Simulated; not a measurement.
The system is ZrS2.

```
Zr S
1.0
     3.69138    0.00000    0.00000
    -1.84569    3.19683    0.00000
     0.00000    0.00000    6.04108
Zr S
1 2
Direct
  0.00000 0.00000 0.00000
  0.33333 0.66667 0.23791
  0.66667 0.33333 0.76209
```

The cell is a database's computed one.

Base run:

- Program: an electronic-structure code
- Functional: PBEsol
- Potentials or basis: all-electron LAPW, scalar-relativistic
- Cutoff: 201 eV (chosen from the basis error)
- Basis error allowed: 0.002 eV/atom
- k mesh: 8 × 8 × 5
- Occupations: fermi-dirac, width 0.05 eV
- Spin: no spin polarisation

Its results: band gap on the k mesh 0.98 eV, indirect (least direct gap 1.58 eV); pressure -2.5 GPa; largest force 0.150 eV/Å.

Problem. After a change of settings the same cell gave: band gap on the k mesh 1.36 eV, indirect (least direct gap 1.95 eV); pressure 0.0 GPa; largest force 0.018 eV/Å. Which change was it?
A. functional from PBEsol to r2SCAN
B. functional from PBEsol to LDA
C. functional from PBEsol to PBE

Solution. A.

r2SCAN gives the wider gap, since meta-GGAs in the generalised Kohn-Sham scheme recover part of the derivative discontinuity.

Caveats: this functional lacks dispersion, which binds the layers, so the pressure and a relaxed spacing across them are unreliable (some runs).

Wall times with 3 atoms in the input: LDA band structure, 13 s; PBEsol band structure, 13 s; PBE band structure, 14 s; r2SCAN band structure, 14 s. They ran on 2 threads of Arm Neoverse V1 or Arm Neoverse V2. Each time covers all that its run computed. The hosts were shared, and the program was a development build.
